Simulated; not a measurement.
**Random displacements in GaP**

Theory: DFT PBE, scalar-relativistic, plane waves, PAW. Settings: plane waves to 420 eV, k-mesh 6×6×6 (Γ-centred), Gaussian smearing 0.05 eV. No spin polarisation. Energies are free energies at this smearing, counted from the undisturbed cell; pressure is positive in compression.

Zero of the scan (relaxed at this level):

```
Ga P
1.0
     5.50507    0.00000    0.00000
     0.00000   -5.50507    0.00000
     0.00000    0.00000   -5.50507
Ga P
4 4
Cartesian
  0.0000 0.0000 0.0000
  2.7525 -2.7525 0.0000
  2.7525 0.0000 -2.7525
  0.0000 -2.7525 -2.7525
  4.1288 -4.1288 -4.1288
  1.3763 -1.3763 -4.1288
  1.3763 -4.1288 -1.3763
  4.1288 -1.3763 -1.3763
```

The atoms are displaced (Å, in the unstrained cell):

| atom | ux | uy | uz |
| --- | --- | --- | --- |
| Ga1 | -0.028 | 0.037 | -0.042 |
| Ga2 | -0.016 | -0.033 | 0.018 |
| Ga3 | 0.000 | -0.036 | 0.017 |
| Ga4 | 0.008 | -0.007 | 0.014 |
| P5 | 0.035 | 0.002 | -0.018 |
| P6 | -0.024 | 0.030 | 0.003 |
| P7 | -0.040 | 0.027 | 0.015 |
| P8 | 0.065 | -0.020 | -0.007 |

Strain (Voigt, engineering shear): (-0.0304, 0.0252, -0.0150, 0.0278, -0.0351, 0.0410).

**Question.** What are the energy change, the stress and the forces?

**Answer.** ΔE = 47.3 meV/atom; stress (xx, yy, zz, yz, xz, xy; compression positive) (4.11, -0.07, 3.21, -2.35, 3.87, -3.91) GPa; gap on the mesh 1.06 eV.
| atom | Fx (eV/Å) | Fy | Fz |
| --- | --- | --- | --- |
| Ga1 | 0.03 | -0.06 | -0.02 |
| Ga2 | -0.19 | 0.85 | -0.33 |
| Ga3 | -0.15 | 0.61 | -0.34 |
| Ga4 | -0.27 | 0.55 | -0.92 |
| P5 | -0.18 | -0.43 | 0.78 |
| P6 | 0.34 | -0.48 | 0.10 |
| P7 | 0.98 | -0.79 | 0.18 |
| P8 | -0.56 | -0.24 | 0.55 |

Cost: 1 run of about 1.2 core-minutes, on Intel Xeon Platinum 8259CL (Skylake/Cascade Lake) (shared hosts).